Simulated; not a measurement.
# Li2Se with Te replacing Se: Gradients around a point defect

Defect: Te replacing Se, neutral cell, 24 atoms; a supercell of Li2Se (antifluorite type, Fm-3m) built from a computed structure from the Materials Project (it need not be an observed phase), with the ions relaxed around the defect (PBE).

Space group Fm-3m (No. 225); a = 11.9042 Å.

| site | Wyckoff | site symmetry | x | y | z |
| --- | --- | --- | --- | --- | --- |
| Li1 | 32f | .3m | 0.3757 | 0.3757 | 0.3757 |
| Li4 | 32f | .3m | 0.8704 | 0.6296 | 0.6296 |
| Te | 4a | m-3m | 0.0000 | 0.0000 | 0.0000 |
| Se18 | 24d | m.mm | 0.2500 | 0.2500 | 0.0000 |
| Se24 | 4b | m-3m | 0.5000 | 0.5000 | 0.5000 |

One atom of each set is listed; the run and its k-mesh use a cell of 24 atoms with edges of 8.42, 8.42, 8.42 Å.

The numbers come from a DFT calculation (PBE, plane waves and PAW, scalar-relativistic, 420 eV cutoff, Γ-centred 3×3×3 k-points, Fermi–Dirac smearing 0.01 eV).

V_zz is the principal component of the electric field gradient with the largest magnitude, η = (V_xx − V_yy)/V_zz and C_Q = eQV_zz/h.

Moments used: Q(7Li) = -40.10 mb. A dash for C_Q marks nuclei without such a moment.

(1) List the sites by distance from the defect with their parameters.

Answers

(1) The run is not spin-polarised.

```json
{"site": "Te", "atoms alike": "1", "distance (Å)": "0.00", "V_zz (10²¹ V/m²)": "0.00", "η": "–", "C_Q (MHz)": "–"}
{"site": "Li4", "atoms alike": "8", "distance (Å)": "2.67", "V_zz (10²¹ V/m²)": "0.010", "η": "0.00", "C_Q (MHz)": "-0.010"}
{"site": "Se18", "atoms alike": "6", "distance (Å)": "4.21", "V_zz (10²¹ V/m²)": "-2.58", "η": "0.33", "C_Q (MHz)": "–"}
{"site": "Li1", "atoms alike": "8", "distance (Å)": "4.94", "V_zz (10²¹ V/m²)": "<0.005", "η": "–", "C_Q (MHz)": "≈0"}
{"site": "Se24", "atoms alike": "1", "distance (Å)": "5.95", "V_zz (10²¹ V/m²)": "0.00", "η": "–", "C_Q (MHz)": "–"}
```

In the pure host every site is cubic and has no gradient, so all of these come from the defect and its images; values under about 0.05 can also be noise of the relaxation.

The impurity has 8 Li at 2.67 Å.

The defect repeats with the cell of 24 atoms, so it feels its images. Se18, Li1 and Se24 lie about as near to a second image as to the first, so V_zz and η there (zeros too) aren't those beside a lone defect. The relaxation keeps the site symmetry m-3m of the start, so the impurity can't leave its site; a start off the site could end lower.

The relaxation (4 steps) took 2 min of wall time (2 min of CPU time) and 0.83 GiB at its peak, on 1 thread of Arm Neoverse N1 (aarch64; 8 cores open to the job, memory cap 3.0 GiB, no GPU), a shared host with a load of 0.4 a core.
